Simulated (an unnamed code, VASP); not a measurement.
This is a calculation of MgB2 for VASP 6.6.1.

File POSCAR:

```
MgB2
1.0
    3.1255967608      0.0000000000      0.0000000000
   -1.5627983804      2.7068461969      0.0000000000
    0.0000000000      0.0000000000      3.5693605797
Mg B
1 2
Direct
    0.0000000000      0.0000000000      0.0000000000
    0.6666666667      0.3333333333      0.5000000000
    0.3333333333      0.6666666667      0.5000000000
```

INCAR.step1

```
  PREC = Accurate
  ENCUT = 520
  ISMEAR = -1
  SIGMA = 0.05
  LREAL = F
  LASPH = T
  NELM = 100
  NBANDS = 11
  GGA = PE
  ALGO = Normal
  EDIFF = 1E-4
  LWAVE = T
  LCHARG = F
```

INCAR.step2

```
  PREC = Accurate
  ENCUT = 520
  EDIFF = 1E-6
  ISMEAR = -1
  SIGMA = 0.05
  LREAL = F
  LASPH = T
  NELM = 100
  ALGO = Normal
  ISIF = 2
  LWAVE = F
  LCHARG = F
  METAGGA = R2SCAN
  LMIXTAU = T
  NBANDS = 11
  ISTART = 1
```

The input KPOINTS:

```
regular mesh
0
Gamma
  10 10 8
```

Potentials or basis: VASP PAW PBE potentials, release 64 (Mg, B).

Command:

```sh
$ cat potpaw_PBE.64/Mg/POTCAR potpaw_PBE.64/B/POTCAR > POTCAR
$ cp INCAR.step1 INCAR
$ mpirun -np 1 vasp_std > vasp.out
$ cp INCAR.step2 INCAR
$ mpirun -np 1 vasp_std > vasp.out
```

Translate it to the unnamed code. Potentials there: unnamed-code PAW.

As run (the cutoff follows the program's own potentials):

input.yaml

```yaml
crystal:
  lattice:
    - [3.1255967608, 0.0, 0.0]
    - [-1.5627983804, 2.7068461969, 0.0]
    - [0.0, 0.0, 3.5693605797]
  atoms:
    - { symbol: Mg, position: [0.0, 0.0, 0.0] }
    - { symbol: B, position: [0.6666666667, 0.3333333333, 0.5] }
    - { symbol: B, position: [0.3333333333, 0.6666666667, 0.5] }
hamiltonian:
  xc: r2scan
  pseudopotentials: { kind: paw }
kpoints:
  mp_grid: { grid: [10, 10, 8] }
scf:
  occupations: { method: fermi_dirac, width: 0.05 }
output:
  forces: true
  stress: true
  eigenvalues: true
```

Potentials or basis: unnamed-code PAW.

The run is started by

```sh
$ dft run input.yaml --threads 2 --pin off --max-ram 5632MiB --backend cpu --events-out ev --progress --plain --runs-dir out
```

Both were run:

|  | VASP | unnamed code | unnamed code less VASP |
| --- | --- | --- | --- |
| gap on the k mesh at the Fermi level (eV) | none | none | - |
| pressure (GPa) | -8.0 | -7.6 | +0.40 |
| largest component of the traceless stress (GPa) | 1.30 | 1.53 | +0.230 |

A gap of «none» marks a metal or a gap that the smearing closes. The two sets of potentials don't hold the same shells in valence.

Caveats: the PAW data sets were made with another functional, which shifts forces and pressure a little (VASP); the PAW data sets come from PBE, with cores solved anew for the run's functional, which leaves a small shift of forces and pressure (unnamed code).

Time and hardware:

- unnamed code: 1.9 s of wall time on 2 threads of an Arm Neoverse V1, started by `dft run input.yaml --threads 2 --pin off --max-ram 5632MiB --backend cpu --events-out ev --progress --plain --runs-dir out`.

Each time is that of a single run on a shared host, so it is rough. A time includes anything else that the run computed. The unnamed code was a development build.
